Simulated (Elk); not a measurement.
## CdSe in Elk: convergence with lmaxo

CdSe:

```
CELL_PARAMETERS angstrom
0.00000 2.87396 2.87396
2.87396 0.00000 2.87396
2.87396 2.87396 0.00000
ATOMIC_POSITIONS crystal
Cd 0.00000 0.00000 0.00000
Se 0.50000 0.50000 0.50000
```

Measurements of this composition are mostly on another form, of space group No. 186.

* Program: Elk 11.2.3 (patched build)
* Task: convergence study
* Functional: PBE
* Potentials or basis: APW+lo
* rgkmax: 8
* k mesh: 6 × 6 × 6
* Occupations: fermi-dirac, width 0.05 eV
* Spin: no spin polarisation

These are the settings of the first run; the series varies lmaxo, with any setting tied to it.

Hardware: 4 threads of Arm Neoverse V2, with other jobs on the host.

| lmaxo | energy less the tightest run, at zero smearing (meV/atom) | SCF cycles | CPU time (s) | peak memory (GiB) |
| --- | --- | --- | --- | --- |
| 3 | 33.97 | 17 | 8.3 | 0.07 |
| 4 | 7.49 | 17 | 8.8 | 0.08 |
| 5 | 1.41 | 17 | 9.4 | 0.09 |
| 6 | -0.39 | 17 | 11 | 0.09 |
| 7 | 0.49 | 17 | 12 | 0.1 |
| 8 | -0.01 | 17 | 15 | 0.12 |
| 10 | -0.08 | 17 | 22 | 0.16 |
| 12 | 0.00 | 17 | 35 | 0.24 |

Against the tightest run, the energy stays within 1 meV/atom from 6 on. The tightest run that finished is the yardstick and may itself not be fully converged.

Caveat, for the tightest run too: some core charge leaks from the spheres.
